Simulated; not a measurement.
# SnS: stress in a strained cell

Aim: deform SnS (equal xx and yy strain of +2 %) and compute stress, forces and field gradients with LAPW, PAW and all-electron datasets made for the crystal.

Method: DFT PBEsol, scalar-relativistic.

## Step 1: The structure to begin with

Symmetry: Fm-3m, No. 225, cubic system. The conventional cell has a = 5.800 Å, b = 5.800 Å, c = 5.800 Å, α = 90.00°, β = 90.00°, γ = 90.00°. Sn (site symmetry m-3m) is surrounded by 6 S at 2.90 Å. S (site symmetry m-3m) is surrounded by 6 Sn at 2.90 Å.

Structure file:

```cif
data_structure
_symmetry_space_group_name_H-M 'P 1'
_symmetry_Int_Tables_number 1
_cell_length_a 4.1012
_cell_length_b 4.1012
_cell_length_c 4.1012
_cell_angle_alpha 60.000
_cell_angle_beta 60.000
_cell_angle_gamma 60.000
_cell_volume 48.78
loop_
_atom_site_label
_atom_site_type_symbol
_atom_site_fract_x
_atom_site_fract_y
_atom_site_fract_z
_atom_site_occupancy
Sn1 Sn 0.50000 0.50000 0.50000 1
S1 S 0.00000 0.00000 0.00000 1
```

Atoms are numbered in the order of the input: Sn1, S2.

## Step 2: After the deformation

Space group Fm-3m before, I4/mmm after.

## Step 3: Full-potential LAPW

The input, input.yaml:

```yaml
crystal:
  lattice:
    - [0.0, 2.958, 2.9]
    - [2.958, 0.0, 2.9]
    - [2.958, 2.958, 0.0]
  atoms:
    - { symbol: Sn, position: [0.5, 0.5, 0.5] }
    - { symbol: S, position: [0.0, 0.0, 0.0] }
kpoints:
  mp_grid: { grid: [9, 9, 9] }
  band_path:
    path:
      - [0.0, 0.0, 0.0]
      - [0.0, 0.5, 0.5]
      - [0.25, 0.75, 0.5]
      - [0.0, 0.5, 0.0]
      - [0.0, 0.0, 0.0]
      - [0.5, 0.5, 0.0]
      - [0.38005, 0.61995, 0.0]
      - [-0.38005, 0.38005, 0.0]
      - [0.0, 0.0, 0.0]
    npoints: 5
scf:
  occupations: { method: fermi_dirac, width: 0.03 }
hamiltonian:
  xc: pbesol
  pseudopotentials: { kind: all_electron, lapw: { basis_error: 0.0005 } }
output:
  forces: true
  stress: true
  eigenvalues: true
```

On the command line:

```sh
$ dft run input.yaml --threads 1 --pin off --max-ram 3072MiB --backend cpu --events-out ev --progress --plain --runs-dir out
```

## Step 4: PAW with frozen cores

The input, input.yaml:

```yaml
crystal:
  lattice:
    - [0.0, 2.958, 2.9]
    - [2.958, 0.0, 2.9]
    - [2.958, 2.958, 0.0]
  atoms:
    - { symbol: Sn, position: [0.5, 0.5, 0.5] }
    - { symbol: S, position: [0.0, 0.0, 0.0] }
kpoints:
  mp_grid: { grid: [9, 9, 9] }
scf:
  occupations: { method: fermi_dirac, width: 0.03 }
hamiltonian:
  xc: pbesol
  pseudopotentials: { kind: paw }
output:
  forces: true
  stress: true
  eigenvalues: true
  efg: { contact_densities: true }
```

## Step 5: Datasets made for this crystal

input.yaml: that of step 4 with these lines changed.

```diff
@@ -14,3 +14,3 @@
   xc: pbesol
-  pseudopotentials: { kind: paw }
+  pseudopotentials: { kind: all_electron, datasets: crystal }
 output:
```

(Steps that only read results are left out.)

What does the calculation give? Wanted: pressure; largest shear or deviatoric stress.

**Answer**, as computed:

| quantity | value |
| --- | --- |
| pressure | LAPW -3.61, PAW -3.61, crystal datasets -3.61 GPa |
| largest shear or deviatoric stress (LAPW) | 1.37 GPa |

**Reading.** The largest part of the stress beyond the pressure is 1.37 GPa in size, in the zz component; the atoms are carried along and not relaxed. No run of the undeformed cell stands beside it, so the pressure holds what the given cell had before the change. PAW: stress within 0.01 GPa of LAPW. Crystal datasets: stress within 0.01 GPa of LAPW.

Run times: 3 timed runs behind this (inputs of 2 atoms) took 4.4 to 15 s of wall time each, on one thread of Arm Neoverse V1. The hosts were shared, so the times are rough. The program was a development build.
